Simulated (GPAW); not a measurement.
The system is CeN.

```
Ce N
1.0
     0.00000    2.50550    2.50550
     2.50550    0.00000    2.50550
     2.50550    2.50550    0.00000
Ce N
1 1
Direct
  0.00000 0.00000 0.00000
  0.50000 0.50000 0.50000
```

Base run:

```yaml
Program: GPAW 26.7.0
Functional: PBE
Potentials_or_basis: GPAW PAW data sets (gpaw-data 1.2.1)
Cutoff: 800 eV
Basis: pw
k_mesh: 9 × 9 × 9
Occupations: gaussian, width 0.025 eV
Spin: collinear spin, ferromagnetic start
Starting_moments: "[1.0, 0.0] μB"
```

Its results: band gap on the k mesh none (metal or under the smearing width); pressure 3.6 GPa; net moment 0.17 μB per cell.

The run is repeated on the same cell with these changes: occupations from gaussian, width 0.025 eV to fermi-dirac, width 0.05 eV; moments at the start from [1.0, 0.0] to [2.5, 0.0]. What comes out?

Band gap on the k mesh none (metal or under the smearing width); pressure 3.7 GPa; net moment 0.00 μB per cell.

Caveats: one-centre terms of the f shell are cut off; the magnetic or orbital state may not be the lowest; spin-orbit coupling is left out, which moves the levels of the heavy elements; without U or exact exchange the f levels are misplaced, which can close gaps and shift moments and volumes.

Of two timed runs behind this (PBE single point; inputs of 2 atoms), the shorter needed 63 s of wall time and the longer 81 s, on one thread of Arm Neoverse V2. The hosts were shared, so the times are rough.
